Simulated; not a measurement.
Method: DFT PBE, scalar-relativistic, plane waves, PAW. Settings: cutoff 420 eV, Γ-centred meshes no coarser than 0.19 Å⁻¹ for metals and 0.3 Å⁻¹ for insulators (2π included), Gaussian smearing.

Temperature and zero-point effects are left out. Only the structures computed here compete, so a lower one can exist. The k mesh leaves about 4 meV/atom of noise in metals. No run is spin-polarised.

23 distinct structures were compared, and only named types are asked about.

Problem. Which is lower for Rh, the dhcp or the beta-tungsten (A15) structure, and by how much?

Solution. The dhcp structure, by 283 meV/atom. It takes 14.1 Å³/atom against 14.5.

Problem. Which is lower for Rh, the beta-tungsten (A15) or the fcc structure, and by how much?

Solution. The fcc structure, by 302 meV/atom. It takes 14.0 Å³/atom against 14.5.

Problem. Which is lower for Rh, the beta-tungsten (A15) or the omega structure, and by how much?

Solution. The omega structure, by 75 meV/atom. It takes 14.4 Å³/atom against 14.5.

Cost: 45 of the runs behind this (PBE cell relaxation) needed 2.2 s to 4.7 min of wall time each (median 38 s), on 1 to 8 threads of various AMD EPYC, Arm Neoverse and Intel Xeon processors (where recorded). Some hosts were shared, so the times are rough. The program was a development build.
